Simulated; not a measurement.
## SnS with Se replacing S: field gradients at two levels of theory

Cell: a supercell of SnS (rock salt type, Fm-3m) built from an entry of the Crystallography Open Database (COD), with the ions relaxed around the defect (PBE).

```cif
data_Sn27SeS26
_symmetry_space_group_name_H-M 'Fm-3m'
_symmetry_Int_Tables_number 225
_cell_length_a 17.4000
_cell_length_b 17.4000
_cell_length_c 17.4000
_cell_angle_alpha 90.000
_cell_angle_beta 90.000
_cell_angle_gamma 90.000
loop_
_atom_site_label
_atom_site_type_symbol
_atom_site_symmetry_multiplicity
_atom_site_Wyckoff_symbol
_atom_site_fract_x
_atom_site_fract_y
_atom_site_fract_z
Sn1 Sn 32 f 0.1667 0.1667 0.1667
Sn3 Sn 24 e 0.5000 0.5000 0.1699
Sn5 Sn 48 i 0.5000 0.3332 0.3332
Sn14 Sn 4 b 0.5000 0.5000 0.5000
Se Se 4 a 0.0000 0.0000 0.0000
S29 S 48 h 0.1669 0.1669 0.0000
S32 S 32 f 0.3333 0.1667 0.1667
S42 S 24 e 0.5000 0.5000 0.3346
```

One atom of each set is listed; the run and its k-mesh use a cell of 54 atoms with edges of 12.30, 12.30, 12.30 Å.

First run. All values are calculated (DFT, PBE, plane waves and PAW, scalar-relativistic, 420 eV cutoff, Γ-centred 2×2×2 k-points, Fermi–Dirac smearing 0.01 eV), not measured.

```tsv
site	V_zz (10²¹ V/m²)	η
Sn1	0.024	0.00
Sn3	-2.53	0.00
Sn5	-0.12	0.83
Se	0.00	–
S29	0.41	0.72
S32	-0.035	0.00
S42	0.36	0.00
```

Second run. The same atoms and settings, except that the functional is r2SCAN and the cutoff is 500 eV.

**Question.** Given the first result, estimate the second.

**Answer.** 

| site | V_zz | η | change of V_zz |
| --- | --- | --- | --- |
| Sn1 | 0.026 | 0.00 | 0.00 |
| Sn3 | -2.44 | 0.00 | +0.09 |
| Sn5 | 0.10 | 0.92 | – |
| Se | 0.00 | – | 0.00 |
| S29 | 0.41 | 0.73 | 0.00 |
| S32 | -0.033 | 0.00 | 0.00 |
| S42 | 0.36 | 0.00 | 0.00 |

The largest change of V_zz along a kept axis is on Sn3, from -2.53 to -2.44. In per cent, |V_zz| changes by -3 on Sn (all sites that start above 0.5). On Sn5 the largest principal value lies along another axis in the second run, so the two V_zz can't be compared directly. Other sites without a gradient aren't listed. Isomer shifts (Sn against SnO₂, from the density at the nucleus and a line fitted to measured compounds for each functional; the lines scatter by about 0.1 mm/s, so smaller changes between functionals mean little): Sn1 3.71 → 3.76 mm/s; Sn3 3.68 → 3.73 mm/s; Sn5 3.71 → 3.76 mm/s, among others.

The defect repeats with the cell of 54 atoms, so it feels its images: sites between two images don't show the values beside a lone defect, and zeros or small values of η there can come from the images' arrangement. The relaxation keeps the site symmetry m-3m of the start, so the impurity can't leave its site; a start off the site could end lower. Without spin–orbit coupling (the program notes it for Sn) the gradients can shift by some per cent, and by up to a factor of two, as the program warns. With a gap of 0.6 eV on this mesh, small gradients can still move by 0.1 × 10²¹ V/m² or more as the k-mesh gets denser.
For the second run: With these PAW files V_zz is typically within 2 to 3 % of all-electron values, but misses above 10 % occur on Sn.

Cost: of two timed runs behind this (inputs of 54 atoms), the shorter took 42 s of wall time and the longer 54 s, on 4 threads of Intel Xeon 6975P-C (Granite Rapids). Launch command: `dft run input.yaml --threads 4 --pin off --max-ram 8192MiB --backend cpu --events-out ev --progress --plain --runs-dir out`. The hosts were shared with other jobs. The program was a development build.
